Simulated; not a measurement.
Bi2Pd

**The experiment.** The Crystallography Open Database holds a cell as deposited of monoclinic Bi2Pd (space group C2/m), temperature not stated (1957): axes, shortest first, 4.250, 5.665, 12.740 Å, 24.95 Å³/atom.

The computed numbers are results of PBE, scalar-relativistic (no spin polarisation) in a plane-wave PAW code at 420 eV, 8×8×6 k-mesh, Gaussian smearing of 0.05 eV. The datasets are the program's generated set soft_2.

```yaml
crystal:
  lattice:
    - [6.46546, -2.16610, -0.04356]
    - [6.46546, 2.16610, -0.04356]
    - [-1.29015, 0.00000, 5.61847]
  atoms:
    - { symbol: Bi, position: [0.15919, 0.15919, 0.31568] }
    - { symbol: Bi, position: [0.84081, 0.84081, 0.68432] }
    - { symbol: Bi, position: [0.57304, 0.57304, 0.79394] }
    - { symbol: Bi, position: [0.42696, 0.42696, 0.20606] }
    - { symbol: Pd, position: [0.22333, 0.22333, 0.83209] }
    - { symbol: Pd, position: [0.77667, 0.77667, 0.16791] }
```

The chain of runs began from a cell as deposited in COD, expanded in volume.

The geometry was relaxed with PBE and stays fixed; the gap of the first row includes a band path, the others are on their meshes. A negative pressure means that the level wants a smaller cell.

| level | k-mesh | gap (eV) | P (GPa) | rough cost (core-min) |
| --- | --- | --- | --- | --- |
| PBE | 8×8×6 | metal | 0.0 | – |
| PBE with spin–orbit coupling | 8×8×6 | metal | 0.9 | 11 |
| LDA | 8×8×6 | metal | -6.0 | 1.1 |
| PBEsol | 8×8×6 | metal | -3.9 | 1.1 |

(1) Give the gap and the pressure for r²SCAN (8×8×6, 500 eV).

(2) What do the gap and the pressure become under HSE06 (6×6×4)?

Answers:

(1) Gap zero (metallic), pressure -1.8 GPa; cost roughly 3 core-minutes.

(2) Gap zero (metallic), pressure -2.9 GPa; cost about 21 core-minutes.

**Reading the ladder.**

To first order a pressure P at this geometry moves the equilibrium volume by ΔV/V ≈ P/B0, with B0 = 54 GPa from PBE's equation of state: PBE with spin–orbit coupling 0.91/54.3 = +1.7 %, about 26.6 Å³/atom; r²SCAN −1.80/54.3 = −3.3 %, about 25.3 Å³/atom; PBEsol −3.93/54.3 = −7.2 %, about 24.3 Å³/atom; LDA −6.03/54.3 = −11.1 %, about 23.3 Å³/atom; HSE06 −2.87/54.3 = −5.3 %, about 24.8 Å³/atom (from 26.19). These are estimates, not relaxations, and those over 6 % overshoot where the cell shrinks, since it stiffens.

The database's cell has 24.95 Å³/atom; among these estimates HSE06 comes closest. Those rows lack spin–orbit coupling, which by its own row shifts the volume by +1.7 %, enough to change the order.

The pressures rise from LDA over PBEsol to PBE. The gradient terms favour an uneven density and so weaken the binding; PBEsol's are smaller than PBE's, and LDA has none.

**Against experiment.** PBE gives 4.332, 5.765, 12.931 Å and 26.19 Å³/atom, +5.0 % in volume (+1.6 % in length) from the database's cell. PBE usually overestimates volumes by a few per cent. The static lattice also lacks zero-point motion and thermal expansion, roughly 0.9 to 2.2 % in volume at 300 K (room temperature assumed) by Grüneisen's rule, γ·3k_BT/(B0·V0) with γ of 1 to 2.5, so its own overestimate is larger than the figure. Spin–orbit coupling, left out, also moves the volume of such heavy elements' compounds.

The hybrid's mesh is coarser. The hybrid's pressure is less tightly converged. Pressures are a third of the stress tensor's trace; costs are rough, on shared cores (AMD EPYC 7R43 64-Core Processor (Zen 3)).

Bi2Pd remains metallic at every level, including the hybrid, so its metallic character is not an artefact of semilocal functionals closing a small gap. This fits an intermetallic of two elements with similar electronegativity: little charge is transferred, the Pd 4d shell is largely filled, and broad, partly occupied Bi 6p bands, mixed with Pd states, probably carry the conduction.

Spin-orbit coupling acts on the bonding without opening a gap. It splits the Bi 6p shell and mixes the orbitals that would otherwise form separate σ and π bonds. Part of the directional p bonding is lost, which accounts for the outward pressure.

PBE lengthens all three axes by similar fractions. This suggests a general underbinding of the Bi-Pd and Bi-Bi network rather than a failure confined to one weakly bonded direction. The common metallic result doesn't establish that the levels agree on the Fermi surface or the density of states there, which matter for transport and superconductivity.
